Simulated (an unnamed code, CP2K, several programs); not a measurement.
## What each method gives for YPO4 (I4_1/amd)

YPO4 (started from an entry of an open crystallographic database), relaxed with r2SCAN in the unnamed code, was computed with several methods. Space group I4_1/amd (No. 141), tetragonal; a = 6.903 Å, c = 6.026 Å in the conventional setting, 11.97 Å³ an atom. Y has 8 O at 2.31–2.38 Å; P has 4 O at 1.54 Å; O has 1 P at 1.54 Å and 2 Y at 2.31–2.38 Å. The values are computed, spin-unpolarised, and not measurements.

```cif
data_structure
_symmetry_space_group_name_H-M 'I4_1/amd:1'
_symmetry_Int_Tables_number 141
_cell_length_a 6.9033
_cell_length_b 6.9033
_cell_length_c 6.0258
_cell_angle_alpha 90.000
_cell_angle_beta 90.000
_cell_angle_gamma 90.000
_cell_volume 287.16
loop_
_atom_site_label
_atom_site_type_symbol
_atom_site_symmetry_multiplicity
_atom_site_Wyckoff_symbol
_atom_site_fract_x
_atom_site_fract_y
_atom_site_fract_z
_atom_site_occupancy
Y1 Y 4 a 0.00000 0.50000 0.25000 1
P1 P 4 b 0.00000 0.00000 0.50000 1
O1 O 16 h 0.50000 0.32537 0.84067 1
```

Gaps and times are for a single point on this cell; volume and bulk modulus come from each method's own relaxation or energy curve at fixed shape, which is too stiff where a cell has free coordinates or axes. Times are rough, from shared hosts (Intel Xeon Platinum 8488C), and each method has its own mesh and cell size. A double dagger marks a value from a curve with shape and coordinates held. Gaps from k meshes are read at a limited set of points (mesh, symmetry points, PBE's band edges), so each method's own least gap may be somewhat smaller. Minimal bases can be far off for gaps. d marks a direct gap, i an indirect one (no mark: not told apart), a dash a value that wasn't computed or didn't pass its checks.

| method | kind | gap (eV) | own volume (Å³/atom) | bulk modulus (GPa) | atoms computed | processor time |
| --- | --- | --- | --- | --- | --- | --- |
| light PBE (260 eV and a coarse mesh) | light plane-wave | 5.94 i | – | – | 12 | 2.9 s |
| PBE | semilocal | 5.96 i | 12.27 | 186‡ | 12 | 17 s |
| r2SCAN | semilocal | 6.59 i | 11.97 | 206‡ | 12 | 34 s |
| PBE/SZV (CP2K) | small basis | 5.62 d | – | – | 12 | – |
| PBE/DZVP (CP2K) | small basis | 5.82 i | 12.30‡ | 187‡ | 12 | – |

Against r2SCAN (6.59 eV) and with closed or daggered gaps left aside, the nearest gap at the points sampled is that of PBE (-0.63 eV) and the farthest that of PBE/SZV (CP2K) (-0.97 eV). r2SCAN is only a yardstick of convenience: semilocal gaps usually lie below measured ones, which GLLB-SC and hybrids aim to mend.

Volumes against r2SCAN's: PBE +2.6 %.

Runs without a result: GLLB-SC (GPAW) (single point, out of time).
